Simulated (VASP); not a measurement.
Crystal: SiO2 (Quartz).

```
Si O
1.0
     4.91580    0.00000    0.00000
    -2.45790    4.25721    0.00000
     0.00000    0.00000    5.40910
Si O
3 6
Cartesian
  2.6068 0.0000 1.8030
  -1.3034 2.2576 3.6061
  1.1545 1.9996 0.0000
  -0.2994 1.7633 4.7654
  1.0805 3.1163 1.1594
  -0.7811 3.6348 2.9624
  1.6768 0.6224 0.6437
  2.1585 2.4939 4.2497
  3.5384 1.1409 2.4467
```

* Program: VASP 6.6.1
* Task: relaxation of cell and atoms
* Functional: PBEsol
* Potentials or basis: VASP PAW PBE potentials, release 64 (Si, O)
* Cutoff: 600 eV
* k mesh: 6 × 6 × 5
* Occupations: gaussian, width 0.03 eV
* Spin: no spin polarisation

At the start: pressure 4.6 GPa; volume 12.58 Å³/atom.

How do energy, volume and symmetry change on relaxing?

Over 7 steps the energy falls by 4.3 meV/atom and the volume is 12.83 Å³/atom (+2.0 %); space group P3_121 (No. 152, to 0.05 Å).

Step by step:
| step | energy change (eV) | largest force (eV/Å) | pressure (GPa) | volume (Å³) |
| --- | --- | --- | --- | --- |
| 1 | 0.0000 | 0.3017 | 4.60 | 113.20 |
| 2 | 0.0445 | 0.3965 | -6.18 | 119.22 |
| 3 | -0.0386 | 0.0140 | -0.06 | 115.59 |
| 4 | -0.0386 | 0.0173 | 0.04 | 115.54 |
| 5 | -0.0387 | 0.0130 | 0.03 | 115.52 |
| 6 | -0.0387 | 0.0195 | 0.04 | 115.50 |
| 7 | -0.0387 | 0.0082 | 0.02 | 115.50 |

Final structure:
```yaml
crystal:
  lattice:
    - [4.94926, 0.00000, 0.00000]
    - [-2.47463, 4.28619, 0.00000]
    - [0.00000, 0.00000, 5.44460]
  atoms:
    - { symbol: Si, position: [0.53020, 0.00000, 0.33333] }
    - { symbol: Si, position: [0.00000, 0.53020, 0.66667] }
    - { symbol: Si, position: [0.46980, 0.46980, 0.00000] }
    - { symbol: O, position: [0.14507, 0.41281, 0.88151] }
    - { symbol: O, position: [0.58719, 0.73227, 0.21485] }
    - { symbol: O, position: [0.26773, 0.85493, 0.54818] }
    - { symbol: O, position: [0.41281, 0.14507, 0.11849] }
    - { symbol: O, position: [0.73227, 0.58719, 0.78515] }
    - { symbol: O, position: [0.85493, 0.26773, 0.45182] }
```

Caveat: the PAW data sets were made with another functional, which shifts forces and pressure a little.

Cost: the PBEsol cell relaxation behind this (9 atoms in its input) took 59 s (wall time) on 4 MPI ranks of Intel Xeon 6975P-C (Granite Rapids). Command: `mpirun -np 4 vasp_std > vasp.out`. The host was shared, so the time is rough.
